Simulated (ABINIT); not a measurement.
# ScS (Fm-3m) in ABINIT: notebook

The runs below take ScS through band structure, with AM05, LDA.

Program: ABINIT 10.8.3 (patched build). These are calculated values, not measurements. Logs are shortened: lines on timing, memory, paths and dates and some standing lists are left out, and cuts for length are marked. The log counts tension as positive stress, the text compression.

### Step 1. The crystal as given

The structure is cubic, space group Fm-3m (No. 225). Conventional cell: a = 5.166 Å, b = 5.166 Å, c = 5.166 Å, α = 90.00°, β = 90.00°, γ = 90.00°. Around Sc (site symmetry m-3m) lie 6 S at 2.58 Å. Around S (site symmetry m-3m) lie 6 Sc at 2.58 Å.

### Step 2. Band structure, AM05

Input file run.abi:

```
# Datasets: ground state, then fixed potential
ndtset 2

# Pseudopotentials
pp_dirpath "./"
pseudos "Sc.GGA_PBE-JTH.xml, S.GGA_PBE-JTH.xml"

# Structure
acell 3.6529136316 3.6529136316 3.6529136316 Angstrom
rprim
     0.0000000000     0.7071067812     0.7071067812
     0.7071067812     0.0000000000     0.7071067812
     0.7071067812     0.7071067812     0.0000000000
ntypat 2
znucl 21 16
natom 2
typat 1 2
xred
     0.5000000000     0.5000000000     0.5000000000
     0.0000000000     0.0000000000     0.0000000000

# Plane-wave basis
ecut 544.227725 eV
pawecutdg 40.0

# Exchange and correlation
ixc -120135

# Bands and occupations
occopt 3
tsmear 0.00183747

# SCF cycle
nstep 100

# Output
iomode 3
prtwf 0
prteig 0
prtebands 0
enunit 1
prtden1 1

# Dataset 1
kptopt1 1
ngkpt1 9 9 9
nshiftk1 1
shiftk1 0.0 0.0 0.0
nband1 13
tolvrs1 1.0e-9

# Dataset 2: bands along G-X-W-K-G-L-U-W-L-K
iscf2 -2
getden2 1
nband2 17
nbdbuf2 2
tolwfr2 1.0e-12
kptopt2 -9
ndivsm2 6
prteig2 1
prtvol2 -3
kptbounds2
     0.0000000000     0.0000000000     0.0000000000
     0.5000000000     0.0000000000     0.5000000000
     0.5000000000     0.2500000000     0.7500000000
     0.3750000000     0.3750000000     0.7500000000
     0.0000000000     0.0000000000     0.0000000000
     0.5000000000     0.5000000000     0.5000000000
     0.6250000000     0.2500000000     0.6250000000
     0.5000000000     0.2500000000     0.7500000000
     0.5000000000     0.5000000000     0.5000000000
     0.3750000000     0.3750000000     0.7500000000
```

Potentials or basis: JTH PAW PBE v2.0.

Command:

```sh
$ abinit run.abi > log 2>&1
```

run.abo:

```text
.Version 10.8.3 of ABINIT
 DATASET    1 : space group Fm -3 m (#225); Bravais cF (face-center cubic)
================================================================================
 Values of the parameters that define the memory need for DATASET  1.
     intxc =       0    ionmov =       0      iscf =      17    lmnmax =      18
     lnmax =       6     mgfft =      30  mpssoang =       3    mqgrid =    3001
     natom =       2  nloc_mem =       2    nspden =       1   nspinor =       1
    nsppol =       1      nsym =      48    n1xccc =       1    ntypat =       2
    occopt =       3   xclevel =       2
       mpw =        1018          nfft =       27000          nkpt =          35
 PAW method is used; the additional fine FFT grid is defined by:
   mgfftf=        40    nfftf =     64000
================================================================================
================================================================================

 DATASET    2 : space group Fm -3 m (#225); Bravais cF (face-center cubic)
================================================================================
 Values of the parameters that define the memory need for DATASET  2.
     intxc =       0    ionmov =       0      iscf =      -2    lmnmax =      18
     lnmax =       6     mgfft =      30  mpssoang =       3    mqgrid =    3001
     natom =       2  nloc_mem =       2    nspden =       1   nspinor =       1
    nsppol =       1      nsym =      48    n1xccc =       1    ntypat =       2
    occopt =       3   xclevel =       2
       mpw =        1010          nfft =       27000          nkpt =         103
 PAW method is used; the additional fine FFT grid is defined by:
   mgfftf=        40    nfftf =     64000
================================================================================
================================================================================

--------------------------------------------------------------------------------
------------- Echo of variables that govern the present computation ------------
--------------------------------------------------------------------------------
 -outvars: echo values of preprocessed input variables --------
            acell      6.9030063253E+00  6.9030063253E+00  6.9030063253E+00 Bohr
              amu      4.49559100E+01  3.20660000E+01
             ecut      2.00000000E+01 Hartree
           enunit           1
           getden1          0
           getden2          1
             iscf1         17
             iscf2         -2
              ixc     -120135
           jdtset        1    2
           kptopt1          1
           kptopt2         -9
         kptrlatt        9    0    0      0    9    0      0    0    9
          kptrlen1     6.21270569E+01
          kptrlen2     3.00000000E+01
            natom           2
            nband1         13
            nband2         17
           nbdbuf1          0
           nbdbuf2          2
           ndtset           2
           ndivsm1          0
           ndivsm2          6
            ngfft          30      30      30
          ngfftdg          40      40      40
             nkpt1         35
             nkpt2        103
            nstep         100
             nsym          48
           ntypat           2
           occopt           3
        pawecutdg      4.00000000E+01 Hartree
         pawxcdev           0
        prtebands           0
           prteig1          0
           prteig2          1
           prtvol1          0
           prtvol2         -3
            prtwf           0
            rprim      0.0000000000E+00  7.0710678120E-01  7.0710678120E-01
                       7.0710678120E-01  0.0000000000E+00  7.0710678120E-01
                       7.0710678120E-01  7.0710678120E-01  0.0000000000E+00
           shiftk1     0.00000000E+00  0.00000000E+00  0.00000000E+00
           shiftk2     5.00000000E-01  5.00000000E-01  5.00000000E-01
          spgroup         225
           tolvrs1     1.00000000E-09
           tolvrs2     0.00000000E+00
           tolwfr1     0.00000000E+00
           tolwfr2     1.00000000E-12
           tsmear      1.83747000E-03 Hartree
            typat      1  2
           useylm           1
           xangst      2.5830000000E+00  2.5830000000E+00  2.5830000000E+00
                       0.0000000000E+00  0.0000000000E+00  0.0000000000E+00
            xcart      4.8811625833E+00  4.8811625833E+00  4.8811625833E+00
                       0.0000000000E+00  0.0000000000E+00  0.0000000000E+00
             xred      5.0000000000E-01  5.0000000000E-01  5.0000000000E-01
                       0.0000000000E+00  0.0000000000E+00  0.0000000000E+00
            znucl       21.00000   16.00000

[... 207 lines left out ...]
cutoff_energies: {ecut:  20.0, pawecutdg:  40.0, }
electrons: {nelect:   1.70000000E+01, charge:   0.00000000E+00, occopt:   3.00000000E+00, tsmear:   1.83747000E-03, }
meta: {optdriver: 0, ionmov: 0, optcell: 0, iscf: -2, paral_kgb: 0, }
...

 mkfilename : getden/=0, take file _DEN from output of DATASET   1.

 Real(R)+Recip(G) space primitive vectors, cartesian coordinates (Bohr,Bohr^-1):
 R(1)=  0.0000000  4.8811626  4.8811626  G(1)= -0.1024346  0.1024346  0.1024346
 R(2)=  4.8811626  0.0000000  4.8811626  G(2)=  0.1024346 -0.1024346  0.1024346
 R(3)=  4.8811626  4.8811626  0.0000000  G(3)=  0.1024346  0.1024346 -0.1024346
 Unit cell volume ucvol=  2.3259470E+02 bohr^3
 Angles (23,13,12)=  6.00000000E+01  6.00000000E+01  6.00000000E+01 degrees

 Coarse grid specifications (used for wave-functions):

 getcut: wavevector=  0.0000  0.0000  0.0000  ngfft=  30  30  30
         ecut(hartree)=     20.000   => boxcut(ratio)=   2.16115

 Fine grid specifications (used for densities):

 getcut: wavevector=  0.0000  0.0000  0.0000  ngfft=  40  40  40
         ecut(hartree)=     40.000   => boxcut(ratio)=   2.03529
--------------------------------------------------------------------------------

================================================================================
 Non-SCF case, kpt    1 (  0.00000  0.00000  0.00000), residuals and eigenvalues=
  4.36E-13  3.16E-13  1.65E-13  6.04E-13  4.39E-13  1.41E-13  7.11E-13  5.10E-13
  9.18E-13  8.76E-13  3.95E-13  6.11E-13  4.87E-13  4.10E-13  6.46E-13  7.16E-13
  8.63E-13
 -1.4641E+00 -6.8347E-01 -6.8347E-01 -6.8347E-01 -1.9832E-01  2.6475E-01
  2.6475E-01  2.6475E-01  3.6070E-01  3.6070E-01  3.6070E-01  3.7945E-01
  3.7945E-01  4.6820E-01  6.8533E-01  7.5222E-01  7.5222E-01
 Non-SCF case, kpt    2 (  0.02941  0.00000  0.02941), residuals and eigenvalues=
  3.83E-13  2.51E-13  7.19E-13  4.84E-13  3.68E-13  7.06E-13  5.99E-13  2.90E-13
  9.19E-13  3.61E-13  7.18E-13  3.45E-13  1.80E-13  3.66E-13  6.99E-13  6.55E-13
  3.64E-05
[... 696 lines left out ...]
 Non-SCF case, kpt  102 (  0.38750  0.38750  0.72500), residuals and eigenvalues=
  8.70E-13  2.71E-13  6.86E-13  1.90E-13  4.76E-13  8.29E-13  2.19E-13  1.90E-13
  3.59E-13  5.30E-13  3.39E-13  5.43E-13  9.03E-13  7.57E-13  9.52E-13  6.98E-13
  4.00E-08
 -1.4633E+00 -6.8839E-01 -6.8753E-01 -6.8511E-01 -1.4809E-01  1.4471E-01
  1.5562E-01  1.9951E-01  3.6366E-01  4.4372E-01  4.5008E-01  4.6300E-01
  4.7171E-01  5.6243E-01  6.4314E-01  6.5931E-01  7.4528E-01
 Non-SCF case, kpt  103 (  0.37500  0.37500  0.75000), residuals and eigenvalues=
  3.44E-13  3.91E-13  2.05E-13  1.84E-13  9.37E-13  9.91E-13  4.07E-13  1.24E-13
  4.08E-13  8.81E-13  1.74E-13  6.55E-13  7.04E-13  6.04E-13  4.78E-13  1.87E-13
  2.90E-04
 -1.4632E+00 -6.8837E-01 -6.8752E-01 -6.8523E-01 -1.4884E-01  1.4837E-01
  1.5629E-01  2.0160E-01  3.5424E-01  4.4618E-01  4.5291E-01  4.6259E-01
  4.6280E-01  5.5684E-01  6.5539E-01  6.5653E-01  7.6756E-01

--- !ResultsGS
iteration_state: {dtset: 2, }
comment   : Summary of ground state results
lattice_vectors:
- [  0.0000000,   4.8811626,   4.8811626, ]
- [  4.8811626,   0.0000000,   4.8811626, ]
- [  4.8811626,   4.8811626,   0.0000000, ]
lattice_lengths: [   6.90301,    6.90301,    6.90301, ]
lattice_angles: [ 60.000,  60.000,  60.000, ] # degrees, (23, 13, 12)
lattice_volume:   2.3259470E+02
convergence: {deltae:  0.000E+00, res2:  0.000E+00, residm:  9.945E-13, diffor:  0.000E+00, }
etotal    :  -5.73608698E+01
entropy   :   0.00000000E+00
fermie    :   3.72276012E-01
cartesian_stress_tensor: null
pressure_GPa: null
xred      :
- [  5.0000E-01,   5.0000E-01,   5.0000E-01, Sc]
- [  0.0000E+00,   0.0000E+00,   0.0000E+00,  S]
cartesian_forces: null
force_length_stats: {min: null, max: null, mean: null, }
...

 Integrated electronic density in atomic spheres:
 ------------------------------------------------
 Atom  Sphere_radius  Integrated_density
    1        2.41051          9.26529687
    2        1.90380          3.64064652

================================================================================

 ----iterations are completed or convergence reached----

 Mean square residual over all n,k,spin=   53.717E-14; max=  99.454E-14
 reduced coordinates (array xred) for    2 atoms
       0.500000000000      0.500000000000      0.500000000000
       0.000000000000      0.000000000000      0.000000000000

 cartesian coordinates (angstrom) at end:
    1      2.58300000004228     2.58300000004228     2.58300000004228
    2      0.00000000000000     0.00000000000000     0.00000000000000
 length scales=  6.903006325319  6.903006325319  6.903006325319 bohr
              =  3.652913631600  3.652913631600  3.652913631600 angstroms
 Eigenvalues (   eV  ) for nkpt= 103  k points:
 kpt#   1, nband= 17, wtk=  1.00000, kpt=  0.0000  0.0000  0.0000 (reduced coord)
 -39.84048  -18.59816  -18.59816  -18.59816   -5.39664    7.20423    7.20423    7.20423
   9.81509    9.81509    9.81509   10.32537   10.32537   12.74036   18.64869   20.46883
  20.46883
 kpt#   2, nband= 17, wtk=  1.00000, kpt=  0.0294  0.0000  0.0294 (reduced coord)
 -39.84027  -18.59988  -18.59870  -18.59870   -5.38321    7.08057    7.17320    7.17320
   9.79253    9.86804    9.86804   10.33214   10.42801   12.80976   18.64458   20.42051
  20.43291
 kpt#   3, nband= 17, wtk=  1.00000, kpt=  0.0588  0.0000  0.0588 (reduced coord)
 -39.83966  -18.60495  -18.60031  -18.60031   -5.34357    6.76245    7.08813    7.08813
   9.72663   10.01788   10.01788   10.35251   10.67628   13.02365   18.63460   20.28456
  20.28477
 kpt#   4, nband= 17, wtk=  1.00000, kpt=  0.0882  0.0000  0.0882 (reduced coord)
 -39.83866  -18.61309  -18.60293  -18.60293   -5.27957    6.34385    6.96719    6.96719
   9.62223   10.24276   10.24276   10.38552   10.96668   13.38924   18.62350   20.08463
  20.08464
 kpt#   5, nband= 17, wtk=  1.00000, kpt=  0.1176  0.0000  0.1176 (reduced coord)
[... 381 lines left out ...]
  10.44791   11.97137   12.04375   12.88019   13.32783   15.18903   16.96976   18.25272
  19.00259
 kpt# 101, nband= 17, wtk=  1.00000, kpt=  0.4000  0.4000  0.7000 (reduced coord)
 -39.81779  -18.74181  -18.69801  -18.63913   -4.01235    3.70774    4.36058    5.37635
  10.16776   12.01615   12.13822   12.71296   13.08126   15.33225   17.18675   18.07267
  19.62832
 kpt# 102, nband= 17, wtk=  1.00000, kpt=  0.3875  0.3875  0.7250 (reduced coord)
 -39.81728  -18.73209  -18.70858  -18.64281   -4.02986    3.93785    4.23473    5.42892
   9.89578   12.07413   12.24730   12.59891   12.83590   15.30461   17.50064   17.94085
  20.28003
 kpt# 103, nband= 17, wtk=  1.00000, kpt=  0.3750  0.3750  0.7500 (reduced coord)
 -39.81699  -18.73151  -18.70831  -18.64596   -4.05024    4.03733    4.25275    5.48576
   9.63947   12.14112   12.32437   12.58776   12.59355   15.15240   17.83408   17.86496
  20.88649

== END DATASET(S) ==============================================================
================================================================================

 -outvars: echo values of variables after computation  --------
            acell      6.9030063253E+00  6.9030063253E+00  6.9030063253E+00 Bohr
           etotal1    -5.7360869755E+01
            fcart1    -0.0000000000E+00 -0.0000000000E+00 -0.0000000000E+00
                      -0.0000000000E+00 -0.0000000000E+00 -0.0000000000E+00
            rprim      0.0000000000E+00  7.0710678120E-01  7.0710678120E-01
                       7.0710678120E-01  0.0000000000E+00  7.0710678120E-01
                       7.0710678120E-01  7.0710678120E-01  0.0000000000E+00
           strten1     3.8440928168E-05  3.8440928168E-05  3.8440928168E-05
                       0.0000000000E+00  0.0000000000E+00  0.0000000000E+00
           xangst      2.5830000000E+00  2.5830000000E+00  2.5830000000E+00
                       0.0000000000E+00  0.0000000000E+00  0.0000000000E+00
             xred      5.0000000000E-01  5.0000000000E-01  5.0000000000E-01
                       0.0000000000E+00  0.0000000000E+00  0.0000000000E+00
 Calculation completed.
```

Wall time 60 s (1 thread of Arm Neoverse V2, shared host); peak memory 0.12 GiB.

Results:

```
Free energy                                           : -1560.8688 eV
Pressure                                              : -1.1 GPa
Band gap on the k mesh                                : none (metal or under the smearing width)
Valence electrons inside the program's atomic spheres : Sc 9.27; S 3.64
```

Levels at the corners of the path, in eV from the Fermi level:
| point | band 6 | band 7 | band 8 | band 9 | band 10 | band 11 |
| --- | --- | --- | --- | --- | --- | --- |
| Γ | -2.93 | -2.93 | -2.93 | -0.32 | -0.32 | -0.32 |
| X | -6.39 | -4.19 | -4.19 | -2.25 | 1.07 | 2.35 |
| W | -5.76 | -5.76 | -5.40 | 0.81 | 0.81 | 1.97 |
| K | -6.09 | -5.88 | -4.64 | -0.49 | 2.01 | 2.19 |
| Γ | -2.93 | -2.93 | -2.93 | -0.32 | -0.32 | -0.32 |
| L | -7.54 | -4.98 | -4.98 | 1.81 | 1.81 | 2.07 |
| U | -6.09 | -5.88 | -4.64 | -0.49 | 2.01 | 2.19 |
| W | -5.76 | -5.76 | -5.40 | 0.81 | 0.81 | 1.97 |
| L | -7.54 | -4.98 | -4.98 | 1.81 | 1.81 | 2.07 |
| K | -6.09 | -5.88 | -4.64 | -0.49 | 2.01 | 2.19 |

Caveat: the PAW data sets were made with another functional, which shifts forces and pressure a little.

### Step 3. Band structure, LDA

Edit run.abi of step 2 so:

```diff
@@ -5,3 +5,3 @@
 pp_dirpath "./"
-pseudos "Sc.GGA_PBE-JTH.xml, S.GGA_PBE-JTH.xml"
+pseudos "Sc.upf, S.upf"
 
@@ -22,7 +22,6 @@
 # Plane-wave basis
-ecut 544.227725 eV
-pawecutdg 40.0
+ecut 1061.244064 eV
 
 # Exchange and correlation
-ixc -120135
+ixc 7
 
@@ -30,3 +29,3 @@
 occopt 3
-tsmear 0.00183747
+tsmear 0.05 eV
 
@@ -49,3 +48,3 @@
 nband1 13
-tolvrs1 1.0e-9
+tolvrs1 1.0e-10
 
@@ -58,3 +57,3 @@
 kptopt2 -9
-ndivsm2 6
+ndivsm2 8
 prteig2 1
```

Potentials or basis: PseudoDojo NC SR LDA v0.4.1 standard.

Command:

```sh
$ abinit run.abi > log 2>&1
```

It took 2.5 min on 1 thread of Arm Neoverse V2, shared host; peak memory 0.16 GiB.

It converged, with:

| Quantity | Value |
| --- | --- |
| Free energy | -1621.1139 eV |
| Pressure | -4.4 GPa |
| Band gap on the k mesh | none (metal or under the smearing width) |
| Valence electrons inside the program's atomic spheres | Sc 8.51; S 4.00 |

Levels at the corners of the path, in eV from the Fermi level:
```csv
point,band 5,band 6,band 7,band 8,band 9,band 10,band 11,band 12
Γ,-15.45,-2.87,-2.87,-2.87,-0.33,-0.33,-0.33,0.18
X,-14.30,-6.30,-4.12,-4.12,-2.22,1.06,2.32,2.32
W,-14.09,-5.69,-5.69,-5.35,0.81,0.81,1.95,2.33
K,-14.12,-6.01,-5.82,-4.59,-0.48,1.98,2.17,2.43
Γ,-15.45,-2.87,-2.87,-2.87,-0.33,-0.33,-0.33,0.18
L,-14.00,-7.47,-4.94,-4.94,1.78,1.78,2.05,2.39
U,-14.12,-6.01,-5.82,-4.59,-0.48,1.98,2.17,2.43
W,-14.09,-5.69,-5.69,-5.35,0.81,0.81,1.95,2.33
L,-14.00,-7.47,-4.94,-4.94,1.78,1.78,2.05,2.39
K,-14.12,-6.01,-5.82,-4.59,-0.48,1.98,2.17,2.43
```
